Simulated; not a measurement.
TiSi under changes of volume

One of the cells (14.684 Å³/atom); the others are scaled copies at fixed shape and fractional positions:

```
Ti Si
1.0
     3.79895    0.00000    0.00000
     0.00000    1.80670    2.13948
     0.00000   -1.80670    2.13948
Ti Si
1 1
Direct
  0.00000 0.04484 0.04484
  0.50000 0.55666 0.55666
```

The cell comes from a database or a generator and needn't be the stable form of this composition.

* Program: an electronic-structure code
* Functional: r2SCAN
* Potentials or basis: built-in PAW
* Cutoff: 500 eV (not typed: the program's choice for these potentials)
* k mesh: 7 × 10 × 10
* Occupations: fermi-dirac, width 0.05 eV
* Spin: no spin polarisation

```tsv
volume (Å³/atom)	energy over the lowest point (meV/atom)	pressure (GPa)	largest force (eV/Å)
13.803	15.12	7.5	0.068
14.097	4.50	4.1	0.061
14.391	0.00	0.9	0.054
14.684	1.03	-2.0	0.047
14.978	7.05	-4.5	0.040
15.272	17.57	-6.9	0.033
15.566	?	?	?
```

Q: What does the run at 15.566 Å³/atom give?

A: Energy over the lowest point 32.14 meV/atom; pressure -9.0 GPa; largest force 0.027 eV/Å.

Worked out: A Birch-Murnaghan fit of order 3 (a polynomial in V^(-2/3)) to the other rows has its minimum at 14.48 Å³/atom with B0 = V·E''(V) = 144 GPa and B' = 4.1 at fixed shape and positions, which overstates the stiffness. It gives 32.17 meV/atom at 15.566 Å³/atom, against the run's 32.14, and -dE/dV = -9.0 GPa, against -9.0.

Energies are extrapolated to zero smearing.

Caveats: the PAW data sets come from PBE, with cores solved anew for the run's functional, which leaves a small shift of forces and pressure.

Cost: 7 timed runs behind this (r2SCAN single point; inputs of 2 atoms) needed 12 to 18 s of wall time each (median 14 s), on 2 threads of Intel Xeon at 2.5 GHz (Skylake/Cascade Lake). Launch command: `dft run input.yaml --threads 2 --pin off --max-ram 5632MiB --backend cpu --events-out ev --progress --plain --runs-dir out`. The hosts were shared with other jobs. The program was a development build.
